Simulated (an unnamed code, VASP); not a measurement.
**One calculation of HfS, two programs**

```xyz
2
Lattice="3.3394 0.0000 0.0000 -1.6697 2.8920 0.0000 0.0000 0.0000 3.3829" Properties=species:S:1:pos:R:3 pbc="T T T"
Hf    0.0000    0.0000    0.0000
S     1.6697    0.9640    1.6914
```

Change from the starting cell: volume scaled by 0.96.

Alike in both runs: task single point; functional PBE; k mesh 9 × 9 × 8; occupations fermi-dirac, width 0.05 eV; no spin polarisation.

```csv
,VASP,unnamed code
version,VASP 6.6.1,unnamed code
potentials or method,"VASP PAW PBE potentials, release 64 (Hf_pv, S)",unnamed-code PAW
plane-wave cutoff (eV),520,420
valence electrons in the cell,16,32
```

The unnamed code gave:

```
gap on the k mesh at the Fermi level (eV)       : none
pressure (GPa)                                  : 9.4
largest component of the traceless stress (GPa) : 1.14
```

Task: Estimate VASP's values.

Result: gap on the k mesh at the Fermi level (eV): none; pressure (GPa): 8.7; largest component of the traceless stress (GPa): 1.07.

A gap of «none» marks a metal or a gap that the smearing closes. The two sets of potentials don't hold the same shells in valence.

The runs have no spin-orbit coupling, so splittings on Hf are missing.

How long it took:

- unnamed code: 1.9 s of wall time on 2 threads of an AMD EPYC 7B13 (Zen 3), started by `dft run input.yaml --threads 2 --pin off --max-ram 5120MiB --backend cpu --events-out ev --progress --plain --runs-dir out`.

Each run was timed once on a shared host, so it is rough. A time includes anything else that the run computed. The unnamed code was a development build. These times show the scale of the cost.
